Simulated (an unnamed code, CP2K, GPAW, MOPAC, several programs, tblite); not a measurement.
# K₂S (Fm-3m) from semi-empirical methods to plane-wave DFT

K₂S (started from an entry of an open crystallographic database), relaxed with r2SCAN in the unnamed code, was computed with several methods. The symmetry is Fm-3m (No. 225, cubic); a = 7.405 Å in the conventional setting, 33.84 Å³ an atom. K has 4 S at 3.21 Å; S has 8 K at 3.21 Å. Calculated for a static, non-magnetic cell.

```cif
data_structure
_symmetry_space_group_name_H-M 'Fm-3m'
_symmetry_Int_Tables_number 225
_cell_length_a 7.4054
_cell_length_b 7.4054
_cell_length_c 7.4054
_cell_angle_alpha 90.000
_cell_angle_beta 90.000
_cell_angle_gamma 90.000
_cell_volume 406.12
loop_
_atom_site_label
_atom_site_type_symbol
_atom_site_symmetry_multiplicity
_atom_site_Wyckoff_symbol
_atom_site_fract_x
_atom_site_fract_y
_atom_site_fract_z
_atom_site_occupancy
K1 K 8 c 0.25000 0.75000 0.75000 1
S1 S 4 a 0.00000 0.00000 0.00000 1
```

Gaps and times are for a single point on this cell; volume and bulk modulus come from each method's own relaxation or energy curve at fixed shape. Times are rough, from shared hosts (Arm Neoverse V1), and each method has its own mesh and cell size. A dagger marks a closed or tiny gap in a crystal that DFT finds insulating: a failure of the method or a wrong SCF state. GFN1-xTB (tblite): levels, charges or heat of formation failed a check of plausibility, so no values are given. PM6 (MOPAC), PM7 (MOPAC), GFN1-xTB (tblite), GFN2-xTB (tblite) treat a cluster of cells at its zone centre, which samples few k points: where these miss a band edge, the gap comes out too large for that reason alone. Gaps from k meshes are read at a limited set of points (mesh, symmetry points, PBE's band edges), so each method's own least gap may be somewhat smaller. xTB and the PM methods were fitted mostly to molecules, and can miss a solid's gap by electronvolts. Minimal bases can be far off for gaps. GLLB-SC's gap includes the derivative discontinuity. d marks a direct gap, i an indirect one (no mark: not told apart), a dash a value that wasn't computed or didn't pass its checks.

| method | kind | gap (eV) | own volume (Å³/atom) | bulk modulus (GPa) | atoms computed | processor time |
| --- | --- | --- | --- | --- | --- | --- |
| light PBE (260 eV and a coarse mesh) | light plane-wave | 2.36 i | – | – | 3 | 0.79 s |
| PBE | semilocal | 2.38 i | 34.61 | 18 | 3 | 2.4 s |
| GFN1-xTB (tblite) | tight binding | – | – | – | 96 | – |
| r2SCAN | semilocal | 2.75 i | 33.84 | 20 | 3 | 6.3 s |
| PM6 (MOPAC) | semi-empirical | 7.90 | – | – | 96 | – |
| GFN2-xTB (tblite) | tight binding | 0.04† | – | – | 96 | – |
| PM7 (MOPAC) | semi-empirical | 9.00 | – | – | 96 | – |
| PBE/SZV (CP2K) | small basis | overlap 0.06† | – | – | 3 | – |
| PBE/single zeta (GPAW) | small basis | 1.76 d | – | – | 3 | – |
| GLLB-SC (GPAW) | model potential | 6.03 | – | – | 3 | – |
| PBE/DZVP (CP2K) | small basis | 2.46 i | 34.73 | 19 | 3 | – |

Against r2SCAN (2.75 eV) and with closed or daggered gaps left aside, the nearest gap at the points sampled is that of PBE/DZVP (CP2K) (-0.29 eV) and the farthest that of PM7 (MOPAC) (+6.25 eV). r2SCAN is only a yardstick of convenience: semilocal gaps usually lie below measured ones, which GLLB-SC and hybrids aim to mend.

Volumes against r2SCAN's: PBE +2.3 %, PBE/DZVP (CP2K) +2.6 %.
